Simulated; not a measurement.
## A vibration from a frozen displacement in KNbO$_{3}$

These are results of an electronic-structure code, DFT PBE, scalar-relativistic, plane waves, PAW, not measurements. Cutoff 420 eV, Γ-centred 8×8×8 k-points, Gaussian smearing of 0.05 eV. No spin polarisation. Energies are free energies at this smearing, counted from the undisturbed cell; pressure is positive in compression.

Reference structure (as given, not relaxed at this level; it stands at -0.4 GPa, and it needn't be the usual structure):

```
CELL_PARAMETERS angstrom
4.02918 0.00000 0.00000
0.00000 4.02918 0.00000
0.00000 0.00000 4.02918
ATOMIC_POSITIONS crystal
K 0.00000 0.00000 0.00000
Nb 0.50000 0.50000 0.50000
O 0.00000 0.50000 0.50000
O 0.50000 0.00000 0.50000
O 0.50000 0.50000 0.00000
```

Every K atom is moved by x along the Cartesian unit vector (0.577, 0.577, 0.577); the cell and all other atoms stay fixed. The cell's volume is 65.41 Å³; the moved atoms weigh 39.098 u together and the others 140.903 u.

```
  x (Å)  ΔE (meV/cell) total force on the moved atoms along the move (eV/Å) pressure (GPa)
-0.1000          18.21                                                0.3675         -0.2225
-0.0500           4.52                                                0.1812         -0.3269
 0.0000           0.00                                                0.0000         -0.3615
 0.0250           1.13                                               -0.0902         -0.3528
 0.0750          10.20                                               -0.2735         -0.2835
```

Problem. What frequency belongs to this motion?

Solution. The force constant is k = −dF/dx = 3.614 eV/Å², from the parabola through x = -0.0500, 0 and 0.0250. In every cell the moved atoms swing against the rest, so the mass is μ = m₁m₂/(m₁ + m₂) = 30.606 u, and ν̃ = 521.5 cm⁻¹ × √(|k|/μ) = 179 cm⁻¹. The pattern needn't be a normal mode: ν̃² is then a weighted mean of the squared nonzero frequencies at the zone centre of this cell, taken without macroscopic field, so it lies between the lowest and the highest of them.

Problem. How far does the harmonic law reach?

Solution. At x = -0.100 Å, kx²/2 = 18.07 meV against the computed 18.21 meV (+0.7 %): the well is still close to harmonic there.

Many cubic perovskites lower their energy by tilts or polar distortions; a scan of this one displacement doesn't rule them out.

Timing: 5 of the runs behind this (PBE single point; inputs of 5 atoms) took 6.2 to 19 s of wall time each (median 19 s), on one thread (processor not recorded). The program was a development build.
